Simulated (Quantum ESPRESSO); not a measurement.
# VClO (Pmmn) in Quantum ESPRESSO: a series of runs, part 2 of 2

Quantum ESPRESSO 7.5.

### Step 3. Dielectric tensor, LDA, collinear spin, ferromagnetic start

pw.in

```
&CONTROL
  calculation = 'scf'
  prefix = 'pwscf'
  outdir = './tmp'
  pseudo_dir = './pseudo'
  tprnfor = .true.
  tstress = .true.
  disk_io = 'low'
/
&SYSTEM
  ibrav = 0
  celldm(1) = 8
  nat = 6
  ntyp = 3
  ecutwfc = 45
  ecutrho = 360
  nbnd = 39
  occupations = 'smearing'
  smearing = 'fd'
  degauss = 0.00367493
  nspin = 2
  starting_magnetization(1) = 0.1538
  starting_magnetization(2) = 0
  starting_magnetization(3) = 0
/
&ELECTRONS
  conv_thr = 1.2d-09
  electron_maxstep = 120
  mixing_beta = 0.3
/
ATOMIC_SPECIES
V     50.9415 v_lda_v1.4.uspp.F.UPF
Cl    35.4500 cl_lda_v1.4.uspp.F.UPF
O     15.9990 o_lda_v1.2.uspp.F.UPF
CELL_PARAMETERS alat
  0.7795120264081   0.0000000000000   0.0000000000000
  0.0000000000000   0.8928955938857   0.0000000000000
  0.0000000000000   0.0000000000000   1.8684667057237
ATOMIC_POSITIONS crystal
V      0.5000000000    0.0000000000    0.8852000000
V      0.0000000000    0.5000000000    0.1148000000
Cl     0.0000000000    0.0000000000    0.6721000000
Cl     0.5000000000    0.5000000000    0.3279000000
O      0.0000000000    0.0000000000    0.0458000000
O      0.5000000000    0.5000000000    0.9542000000
K_POINTS automatic
2 2 2 1 1 1
```

gamma.in

```
&CONTROL
  calculation = 'bands'
  prefix = 'pwscf'
  outdir = './tmp'
  pseudo_dir = './pseudo'
  disk_io = 'low'
  verbosity = 'high'
/
&SYSTEM
  ibrav = 0
  celldm(1) = 8
  nat = 6
  ntyp = 3
  ecutwfc = 45
  ecutrho = 360
  nbnd = 39
  occupations = 'smearing'
  smearing = 'fd'
  degauss = 0.00367493
  nspin = 2
  starting_magnetization(1) = 0.1538
  starting_magnetization(2) = 0
  starting_magnetization(3) = 0
/
&ELECTRONS
  conv_thr = 1d-08
  electron_maxstep = 120
  mixing_beta = 0.3
  diago_full_acc = .true.
  startingwfc = 'random'
/
ATOMIC_SPECIES
V     50.9415 v_lda_v1.4.uspp.F.UPF
Cl    35.4500 cl_lda_v1.4.uspp.F.UPF
O     15.9990 o_lda_v1.2.uspp.F.UPF
CELL_PARAMETERS alat
  0.7795120264081   0.0000000000000   0.0000000000000
  0.0000000000000   0.8928955938857   0.0000000000000
  0.0000000000000   0.0000000000000   1.8684667057237
ATOMIC_POSITIONS crystal
V      0.5000000000    0.0000000000    0.8852000000
V      0.0000000000    0.5000000000    0.1148000000
Cl     0.0000000000    0.0000000000    0.6721000000
Cl     0.5000000000    0.5000000000    0.3279000000
O      0.0000000000    0.0000000000    0.0458000000
O      0.5000000000    0.5000000000    0.9542000000
K_POINTS crystal
1
0.0 0.0 0.0 1
```

scf2.in

```
&CONTROL
  calculation = 'scf'
  prefix = 'pwscf'
  outdir = './tmp'
  pseudo_dir = './pseudo'
  tprnfor = .true.
  tstress = .true.
  disk_io = 'low'
/
&SYSTEM
  ibrav = 0
  celldm(1) = 8
  nat = 6
  ntyp = 3
  ecutwfc = 45
  ecutrho = 360
  nbnd = 39
  occupations = 'fixed'
  nspin = 2
  starting_magnetization(1) = 0.1538
  starting_magnetization(2) = 0
  starting_magnetization(3) = 0
  tot_magnetization = 4
/
&ELECTRONS
  conv_thr = 1d-13
  electron_maxstep = 120
  mixing_beta = 0.3
  startingpot = 'file'
/
ATOMIC_SPECIES
V     50.9415 v_lda_v1.4.uspp.F.UPF
Cl    35.4500 cl_lda_v1.4.uspp.F.UPF
O     15.9990 o_lda_v1.2.uspp.F.UPF
CELL_PARAMETERS alat
  0.7795120264081   0.0000000000000   0.0000000000000
  0.0000000000000   0.8928955938857   0.0000000000000
  0.0000000000000   0.0000000000000   1.8684667057237
ATOMIC_POSITIONS crystal
V      0.5000000000    0.0000000000    0.8852000000
V      0.0000000000    0.5000000000    0.1148000000
Cl     0.0000000000    0.0000000000    0.6721000000
Cl     0.5000000000    0.5000000000    0.3279000000
O      0.0000000000    0.0000000000    0.0458000000
O      0.5000000000    0.5000000000    0.9542000000
K_POINTS automatic
2 2 2 1 1 1
```

ph.in

```
dielectric of VClO
&INPUTPH
  prefix = 'pwscf'
  outdir = './tmp'
  tr2_ph = 1d-18
  fildyn = 'dyn'
  niter_ph = 90
  alpha_mix(1) = 0.7
  epsil = .true.
  trans = .false.
  zeu = .true.
/
0.0000000000 0.0000000000 0.0000000000
```

Potentials or basis: GBRV 1.5 LDA.

On the command line:

```sh
$ OMP_NUM_THREADS=1 pw.x -in pw.in > pw.out
$ OMP_NUM_THREADS=1 pw.x -in gamma.in > gamma.out
$ OMP_NUM_THREADS=1 pw.x -in scf2.in > scf2.out
$ OMP_NUM_THREADS=1 ph.x -in ph.in > ph.out
```

pw.out:

```text
This program is part of the open-source Quantum ESPRESSO suite
     for quantum simulation of materials; please cite
[... 9 lines left out ...]
     --------------------
     sticks:   dense  smooth     PW     G-vecs:    dense   smooth      PW
     Sum        1279     645    175                76861    27179    3907

     Using Slab Decomposition

     bravais-lattice index     =            0
     lattice parameter (alat)  =       8.0000  a.u.
     unit-cell volume          =     665.8537 (a.u.)^3
     number of atoms/cell      =            6
     number of atomic types    =            3
     number of electrons       =        52.00
     number of Kohn-Sham states=           39
     kinetic-energy cutoff     =      45.0000  Ry
     charge density cutoff     =     360.0000  Ry
     scf convergence threshold =      1.2E-09
     mixing beta               =       0.3000
     number of iterations used =            8  plain     mixing
     Exchange-correlation= SLA  PZ   NOGX NOGC
[... 274 lines left out ...]
     smearing contrib. (-TS)   =      -0.00478117 Ry
     internal energy E=F+TS    =    -421.78597834 Ry

     The total energy is F=E-TS. E is the sum of the following terms:
     one-electron contribution =    -380.08313832 Ry
     hartree contribution      =     207.83490001 Ry
     xc contribution           =     -71.97469142 Ry
     ewald contribution        =    -177.56304860 Ry

     total magnetization       =     4.00 Bohr mag/cell
     absolute magnetization    =     4.09 Bohr mag/cell

     convergence has been achieved in  12 iterations

     negative rho (up, down):  1.429E-02 1.744E-02

     Forces acting on atoms (cartesian axes, Ry/au):

     atom    1 type  1   force =     0.00000000    0.00000000    0.06768725
     atom    2 type  1   force =     0.00000000    0.00000000   -0.06768725
     atom    3 type  2   force =     0.00000000    0.00000000    0.00156304
     atom    4 type  2   force =     0.00000000    0.00000000   -0.00156304
     atom    5 type  3   force =     0.00000000    0.00000000    0.00467846
     atom    6 type  3   force =     0.00000000    0.00000000   -0.00467846

     Total force =     0.095978     Total SCF correction =     0.000038

     Computing stress (Cartesian axis) and pressure

     negative rho (up, down):  1.429E-02 1.744E-02
          total   stress  (Ry/bohr**3)                   (kbar)     P=      -66.03
  -0.00070031   0.00000000   0.00000000         -103.02        0.00        0.00
   0.00000000  -0.00021439   0.00000000            0.00      -31.54        0.00
   0.00000000   0.00000000  -0.00043188            0.00        0.00      -63.53

=------------------------------------------------------------------------------=
   JOB DONE.
=------------------------------------------------------------------------------=
```

gamma.out:

```text
This program is part of the open-source Quantum ESPRESSO suite
     for quantum simulation of materials; please cite
         "P. Giannozzi et al., J. Phys.:Condens. Matter 21 395502 (2009);
         "P. Giannozzi et al., J. Phys.:Condens. Matter 29 465901 (2017);
         "P. Giannozzi et al., J. Chem. Phys. 152 154105 (2020);
[... 243 lines left out ...]
   -12.5709 -11.3650  -8.7895  -8.6297   0.5361   0.8051   1.2731   1.3179
     2.7725   2.9394   3.7536   3.7548   3.7630   4.0677   4.1260   4.4565
     7.8740   8.0583   8.2748   8.9064   9.4268   9.7412  10.0563  10.2155
    10.2300  10.5529  11.4023  12.9648  14.9295  15.2088  16.2651

=------------------------------------------------------------------------------=
   JOB DONE.
=------------------------------------------------------------------------------=
```

scf2.out:

```text
This program is part of the open-source Quantum ESPRESSO suite
     for quantum simulation of materials; please cite
[... 9 lines left out ...]
     --------------------
     sticks:   dense  smooth     PW     G-vecs:    dense   smooth      PW
     Sum        1279     645    175                76861    27179    3907
[... 353 lines left out ...]
  -0.00069368   0.00000000   0.00000000         -102.04        0.00        0.00
   0.00000000  -0.00021388   0.00000000            0.00      -31.46        0.00
   0.00000000   0.00000000  -0.00046185            0.00        0.00      -67.94

=------------------------------------------------------------------------------=
   JOB DONE.
=------------------------------------------------------------------------------=
```

The run converged, but a check on its numbers failed (symmetry, net force, bounds or a known fault of this set-up), so they aren't taken as properties of the crystal.

Caveat: the k mesh is coarse (spacing up to 0.95 Å⁻¹), so the values aren't converged; the cell is more than 3 GPa from zero pressure, which shifts response properties; the dielectric constant is so large that the cell is nearly a metal, and fixed occupations don't suit it; the gap on the mesh is small and may close between mesh points, in which case fixed occupations spoil the response; forces of over 1 eV/Å show positions far from the minimum, so gaps and moduli don't describe the material at rest.

### Step 4. Phonons, LDA, collinear spin, ferromagnetic start

pw.in, as its differences from that of step 3:

```diff
@@ -46,2 +46,2 @@
 K_POINTS automatic
-2 2 2 1 1 1
+4 4 2 1 1 1
```

scf2.in, as its differences from that of step 3:

```diff
@@ -17,3 +17,5 @@
   nbnd = 39
-  occupations = 'fixed'
+  occupations = 'smearing'
+  smearing = 'fd'
+  degauss = 0.00367493
   nspin = 2
@@ -22,3 +24,2 @@
   starting_magnetization(3) = 0
-  tot_magnetization = 4
 /
@@ -29,2 +30,3 @@
   startingpot = 'file'
+  startingwfc = 'file'
 /
@@ -46,2 +48,2 @@
 K_POINTS automatic
-2 2 2 1 1 1
+4 4 2 1 1 1
```

ph.in

```
phonons of VClO
&INPUTPH
  prefix = 'pwscf'
  outdir = './tmp'
  tr2_ph = 1d-18
  fildyn = 'dyn'
  niter_ph = 90
  alpha_mix(1) = 0.4
/
0.0000000000 0.0000000000 0.0000000000
```

dynmat.in

```
&INPUT
  fildyn = 'dyn'
  asr = 'crystal'
  filout = 'dynmat.disp'
  fileig = 'dynmat.eig'
/
```

Potentials or basis: GBRV 1.5 LDA.

On the command line:

```sh
$ OMP_NUM_THREADS=1 pw.x -in pw.in > pw.out
$ OMP_NUM_THREADS=1 pw.x -in scf2.in > scf2.out
$ OMP_NUM_THREADS=1 ph.x -in ph.in > ph.out
$ OMP_NUM_THREADS=1 dynmat.x -in dynmat.in > dynmat.out
```

pw.out:

```text
This program is part of the open-source Quantum ESPRESSO suite
     for quantum simulation of materials; please cite
[... 9 lines left out ...]
     --------------------
     sticks:   dense  smooth     PW     G-vecs:    dense   smooth      PW
     Sum        1279     645    183                76861    27179    4233

     Using Slab Decomposition

     bravais-lattice index     =            0
     lattice parameter (alat)  =       8.0000  a.u.
     unit-cell volume          =     665.8537 (a.u.)^3
     number of atoms/cell      =            6
     number of atomic types    =            3
     number of electrons       =        52.00
     number of Kohn-Sham states=           39
     kinetic-energy cutoff     =      45.0000  Ry
     charge density cutoff     =     360.0000  Ry
     scf convergence threshold =      1.2E-09
     mixing beta               =       0.3000
     number of iterations used =            8  plain     mixing
     Exchange-correlation= SLA  PZ   NOGX NOGC
                           (   1   1   0   0   0   0   0)

     celldm(1)=   8.000000  celldm(2)=   0.000000  celldm(3)=   0.000000
     celldm(4)=   0.000000  celldm(5)=   0.000000  celldm(6)=   0.000000

     crystal axes: (cart. coord. in units of alat)
               a(1) = (   0.779512   0.000000   0.000000 )
               a(2) = (   0.000000   0.892896   0.000000 )
               a(3) = (   0.000000   0.000000   1.868467 )

     reciprocal axes: (cart. coord. in units 2 pi/alat)
               b(1) = (  1.282854  0.000000  0.000000 )
               b(2) = (  0.000000  1.119952  0.000000 )
               b(3) = (  0.000000  0.000000  0.535198 )

     PseudoPot. # 1 for V  read from file:
     v_lda_v1.4.uspp.F.UPF
     Pseudo is Ultrasoft + core correction, Zval = 13.0
     Generated by new atomic code, or converted to UPF format
     Using radial grid of  853 points,  6 beta functions with:
                l(1) =   0
                l(2) =   0
                l(3) =   1
                l(4) =   1
                l(5) =   2
                l(6) =   2
     Q(r) pseudized with  8 coefficients,  rinner =    1.100   1.100   1.100
                                                       1.100   1.100

     PseudoPot. # 2 for Cl read from file:
     cl_lda_v1.4.uspp.F.UPF
[... 77 lines left out ...]

     negative rho (up, down):  1.488E-02 1.540E-02
[... 127 lines left out ...]
     iteration # 12     ecut=    45.00 Ry     beta= 0.30
     Davidson diagonalization with overlap
     ethr =  1.91E-11,  avg # of iterations =  2.0

     negative rho (up, down):  1.422E-02 1.743E-02

     Magnetic moment per site  (integrated on atomic sphere of radius R)
     atom   1 (R=0.192)  charge=  9.7585  magn=  1.4913
     atom   2 (R=0.192)  charge=  9.7585  magn=  1.4913
     atom   3 (R=0.230)  charge=  5.1140  magn=  0.0010
     atom   4 (R=0.230)  charge=  5.1140  magn=  0.0010
     atom   5 (R=0.192)  charge=  5.4268  magn= -0.0057
     atom   6 (R=0.192)  charge=  5.4268  magn= -0.0057

     End of self-consistent calculation

 ------ SPIN UP ------------

          k = 0.1604 0.1400 0.1338 (  3399 PWs)   bands (ev):

   -57.7758 -57.7542 -32.0679 -32.0115 -31.9561 -31.9057 -31.8704 -31.8331
   -12.5450 -11.4682  -8.7372  -8.5217   0.0491   0.5741   1.1017   1.2899
     2.2420   2.9745   3.1038   3.3194   3.5337   3.6932   3.8894   4.0083
     6.5598   6.8666   7.0576   7.1868   7.5930   7.9433   8.9381   9.0650
     9.3614   9.8706  12.1570  13.2849  14.6415  15.4832  16.2645
[... 19 lines left out ...]
   -57.7626 -57.7589 -32.0778 -32.0712 -31.9311 -31.9242 -31.8895 -31.8833
   -11.7522 -11.5545  -8.2969  -8.2570  -0.3223  -0.0139   1.2144   1.6311
     1.8019   1.8872   2.3605   2.4721   3.0505   3.3346   3.5632   3.7336
     6.8604   6.8727   7.2565   7.3470   7.5535   7.6142   8.9456   9.1118
     9.9530  10.0305  13.5476  13.7917  14.8775  14.9696  15.5596

 ------ SPIN DOWN ----------

          k = 0.1604 0.1400 0.1338 (  3399 PWs)   bands (ev):

   -55.8915 -55.8678 -30.3783 -30.2995 -30.1147 -30.0292 -29.9790 -29.9278
   -12.4465 -11.4148  -8.6960  -8.4798   0.3610   0.8653   1.3834   1.5847
     2.5148   3.1021   3.3009   3.4980   3.6489   3.8078   4.0288   4.1445
     8.1661   8.5220   8.6066   8.9265   9.0102   9.3153  10.0378  10.1156
    10.4396  10.9446  12.3640  13.4670  14.9279  15.7291  16.5631
[... 19 lines left out ...]
   -55.8768 -55.8728 -30.3826 -30.3712 -30.0643 -30.0580 -30.0050 -30.0028
   -11.6669 -11.4781  -8.2608  -8.2207  -0.0292   0.2761   1.5034   1.9015
     2.0194   2.0745   2.5752   2.6940   3.2276   3.5071   3.6446   3.8060
     8.3321   8.3407   8.8745   8.9447   9.2799   9.3156  10.0836  10.2297
    10.9607  11.0600  13.8294  14.0821  15.1597  15.2732  15.8595

     the Fermi energy is     7.3864 ev

!    total energy              =    -421.79011815 Ry
     estimated scf accuracy    <          8.0E-10 Ry
     smearing contrib. (-TS)   =      -0.00402417 Ry
     internal energy E=F+TS    =    -421.78609399 Ry

     The total energy is F=E-TS. E is the sum of the following terms:
     one-electron contribution =    -380.20049914 Ry
     hartree contribution      =     207.97566410 Ry
     xc contribution           =     -71.99821034 Ry
     ewald contribution        =    -177.56304860 Ry

     total magnetization       =     4.00 Bohr mag/cell
     absolute magnetization    =     4.12 Bohr mag/cell

     convergence has been achieved in  12 iterations

     negative rho (up, down):  1.422E-02 1.743E-02

     Forces acting on atoms (cartesian axes, Ry/au):

     atom    1 type  1   force =     0.00000000    0.00000000    0.01447960
     atom    2 type  1   force =     0.00000000    0.00000000   -0.01447960
     atom    3 type  2   force =     0.00000000    0.00000000    0.01689662
     atom    4 type  2   force =     0.00000000    0.00000000   -0.01689662
     atom    5 type  3   force =     0.00000000    0.00000000   -0.00319026
     atom    6 type  3   force =     0.00000000    0.00000000    0.00319026

     Total force =     0.031791     Total SCF correction =     0.000060

     Computing stress (Cartesian axis) and pressure

     negative rho (up, down):  1.422E-02 1.743E-02
          total   stress  (Ry/bohr**3)                   (kbar)     P=      -65.96
  -0.00044552   0.00000000   0.00000000          -65.54        0.00        0.00
   0.00000000  -0.00050323   0.00000000            0.00      -74.03        0.00
   0.00000000   0.00000000  -0.00039631            0.00        0.00      -58.30

=------------------------------------------------------------------------------=
   JOB DONE.
=------------------------------------------------------------------------------=
```

scf2.out:

```text
This program is part of the open-source Quantum ESPRESSO suite
     for quantum simulation of materials; please cite
[... 9 lines left out ...]
     --------------------
     sticks:   dense  smooth     PW     G-vecs:    dense   smooth      PW
     Sum        1279     645    183                76861    27179    4233
[... 316 lines left out ...]
  -0.00044557   0.00000000   0.00000000          -65.55        0.00        0.00
   0.00000000  -0.00050330   0.00000000            0.00      -74.04        0.00
   0.00000000   0.00000000  -0.00039634            0.00        0.00      -58.30

=------------------------------------------------------------------------------=
   JOB DONE.
=------------------------------------------------------------------------------=
```

Hardware: 1 thread of Arm Neoverse V1, shared host.

What came out:

```yaml
Free_energy: -5738.7469 eV
Pressure: -6.6 GPa
Largest_force: 0.434 eV/Å
Band_gap_on_the_k_mesh: none (metal or under the smearing width)
Net_moment: 4.00 μB per cell
Absolute_moment: 4.12 μB per cell
Site_moments: V +1.49; Cl +0.00; O -0.01 μB
Valence_electrons_inside_the_program's_atomic_spheres: V 9.76; Cl 5.11; O 5.43
Highest_phonon_frequency_at_Γ: 513 cm⁻¹
Most_unstable_mode: 33i cm⁻¹
```

Forces in eV/Å, atoms in the order of the input:
```
V    0.000  0.000  0.372
V    0.000  0.000 -0.372
Cl   0.000  0.000  0.434
Cl   0.000  0.000 -0.434
O    0.000  0.000 -0.082
O    0.000  0.000  0.082
```

Phonon frequencies in cm⁻¹ (negative: imaginary):
| q point | frequencies |
| --- | --- |
| (0.000, 0.000, 0.000) | -33 -26 -9 -9 -8 70 92 116 172 208 230 231 281 297 330 340 346 513 |

Optical modes at Γ, degenerate ones joined:
```
cm⁻¹  components  symmetry  active in
 33i           1       B2g      Raman
 26i           1        Ag      Raman
  70           1       B3g      Raman
  92           1       B2g      Raman
 116           1       B3u         IR
 172           1       B2u         IR
 208           1       B1u         IR
 230           1       B3g      Raman
 231           1       B2u         IR
 281           1        Ag      Raman
 297           1       B1u         IR
 330           1        Ag      Raman
 340           1       B3g      Raman
 346           1       B3u         IR
 513           1       B2g      Raman
```

Caveat: the k mesh is coarse (spacing up to 0.48 Å⁻¹), so the values aren't converged; the atoms weren't relaxed first, which shifts the frequencies; the mesh is thin for the phonons of a metal; some modes are imaginary; the cell is more than 3 GPa from zero pressure, which shifts response properties; semilocal functionals often make such compounds metallic where correlation or magnetic order opens a gap, which also shifts bond lengths.
